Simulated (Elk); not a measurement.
HfB2: equation of state with PBE

The system is HfB2.

```
Hf B
1.0
     3.14000    0.00000    0.00000
    -1.57000    2.71932    0.00000
     0.00000    0.00000    3.48000
Hf B
1 2
Direct
  0.00000 0.00000 0.00000
  0.66667 0.33333 0.50000
  0.33333 0.66667 0.50000
```

- Program: Elk 11.2.3 (patched build)
- Task: equation of state
- Functional: PBE
- Potentials or basis: APW+lo
- rgkmax: 8
- k mesh: 10 × 10 × 8
- Occupations: fermi-dirac, width 0.05 eV
- Spin: no spin polarisation
- Muffin-tin radii: B 1.59, Hf 2.48 bohr
- gmaxvr: 14
- lmaxapw: 9
- lmaxo: 8
- nrmtscf: 1.5
- nempty: 8
- epspot: 1e-06
- epsengy: 1e-05
- maxscl: 120
- tforce: yes

The equilibrium volume is 9.98 Å³/atom (rough: see the caveat). The bulk modulus at fixed shape and positions is 251 GPa (rough).

Energy against volume, from the lowest point:
| volume (Å³/atom) | energy (meV/atom) |
| --- | --- |
| 9.311 | 39.32 |
| 9.509 | 18.69 |
| 9.707 | 5.82 |
| 9.905 | 0.00 |
| 10.103 | 0.61 |
| 10.301 | 7.03 |
| 10.499 | 18.70 |

All runs of the series together: 120 s on 4 threads of AMD EPYC 9R45 (Zen 5), on a shared host.

Caveat: the basis is too light for moduli; the cell was scaled at fixed shape and fractional positions, which overstates the stiffness of a crystal with free parameters, most of all of layers and chains. The run has no spin-orbit coupling, so splittings on Hf are missing.
